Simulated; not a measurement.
Crystal: TePb.

```xyz
2
Lattice="0.0000 3.2310 3.2310 3.2310 0.0000 3.2310 3.2310 3.2310 0.0000" Properties=species:S:1:pos:R:3 pbc="T T T"
Pb    0.0000    0.0000    0.0000
Te    3.2310    3.2310    3.2310
```

Base run:

* Program: an electronic-structure code
* Functional: RPBE
* Potentials or basis: all-electron LAPW, scalar-relativistic
* Cutoff: 179 eV (chosen from the basis error)
* Basis error allowed: 0.001 eV/atom
* k mesh: 7 × 7 × 7
* Occupations: fermi-dirac, width 0.05 eV
* Spin: no spin polarisation

Its results: pressure 3.7 GPa.

Q: After a change of settings the same cell gave: pressure 1.5 GPa. Which change was it?
A. functional from RPBE to PBEsol
B. functional from RPBE to r2SCAN
C. functional from RPBE to BLYP

A: B.

Run times: 9 timed runs behind this (inputs of 2 atoms) took 7 to 19 s of wall time each (median 8.1 s), on one thread of various Arm Neoverse and Intel Xeon processors. The hosts were shared, and the program was a development build.
